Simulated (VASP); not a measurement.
ZrO2: single point with PBEsol

Crystal: ZrO2.

```xyz
12
Lattice="-3.6120 -3.6120 0.0000 3.6120 -3.6120 0.0000 0.0000 0.0000 5.2120" Properties=species:S:1:pos:R:3 pbc="T T T"
Zr    0.1654   -3.8825   -0.2929
Zr    1.7783   -1.7097    2.4253
Zr    0.1090   -0.0335    0.0800
Zr   -1.7110   -2.0561    2.6248
O     0.0376   -1.9360    0.8884
O     0.0692   -1.7317    3.6367
O     1.9969   -3.4012    0.9772
O     1.6262   -3.7720    3.7465
O     0.1790   -5.4177    1.0176
O     0.0210   -5.9449    3.6410
O    -1.7499   -3.7189    1.1362
O    -1.7176   -3.6930    3.6473
```

- Program: VASP 6.6.1
- Task: single point
- Functional: PBEsol
- Potentials or basis: VASP PAW PBE potentials, release 64 (Zr_sv, O)
- Cutoff: 520 eV
- k mesh: 2 × 2 × 2
- Occupations: fermi-dirac, width 0.17 eV
- Spin: no spin polarisation

- Pressure: 3.3 GPa
- Largest force: 3.578 eV/Å
- Band gap on the k mesh: 3.19 eV, indirect (least direct gap 3.21 eV)

Forces on the atoms (eV/Å):
```
Zr  -0.687  1.894  2.000
Zr  -0.244 -3.368 -1.181
Zr  -1.035 -1.247 -2.013
Zr   0.052  2.682 -2.183
O   -0.459 -0.384  1.714
O   -0.247 -0.208 -0.904
O   -1.077 -0.626  1.452
O    0.713 -1.065 -2.326
O    1.215  1.022  1.175
O   -0.825  2.531 -0.538
O    0.034  0.070  0.752
O    2.559 -1.301  2.051
```

Stress tensor (GPa, compression positive):
```
 5.71 -0.07 -2.99
-0.07  6.63 -4.46
-2.99 -4.46 -2.32
```

Levels at points of the mesh, in eV from the valence-band top:
| k point | band 46 | band 47 | band 48 | band 49 | band 50 | band 51 |
| --- | --- | --- | --- | --- | --- | --- |
| (0.00, 0.00, 0.00) | -0.61 | -0.52 | 0.00 | 3.29 | 3.55 | 3.69 |
| (0.50, 0.00, 0.00) | -0.67 | -0.60 | -0.17 | 3.63 | 3.84 | 3.92 |
| (0.00, 0.50, 0.00) | -0.68 | -0.51 | -0.41 | 3.48 | 3.67 | 3.88 |
| (0.50, 0.50, 0.00) | -1.18 | -1.01 | -0.55 | 3.39 | 3.74 | 3.77 |
| (0.00, 0.00, 0.50) | -0.67 | -0.56 | -0.02 | 3.19 | 3.47 | 3.84 |
| (0.50, 0.00, 0.50) | -1.14 | -0.81 | -0.30 | 3.42 | 3.46 | 3.66 |
| (0.00, 0.50, 0.50) | -0.86 | -0.75 | -0.42 | 3.26 | 3.45 | 3.51 |
| (0.50, 0.50, 0.50) | -1.61 | -1.52 | -1.21 | 3.44 | 3.62 | 3.79 |

It took 110 s on 1 thread of Intel(R) Xeon(R) Platinum 8488C (Sapphire Rapids) (shared host), peak memory 0.25 GiB.

Caveat: the k mesh is coarse (spacing up to 0.62 Å⁻¹), so the values aren't converged; the PAW data sets were made with another functional, which shifts forces and pressure a little. A k mesh can miss the band edges.
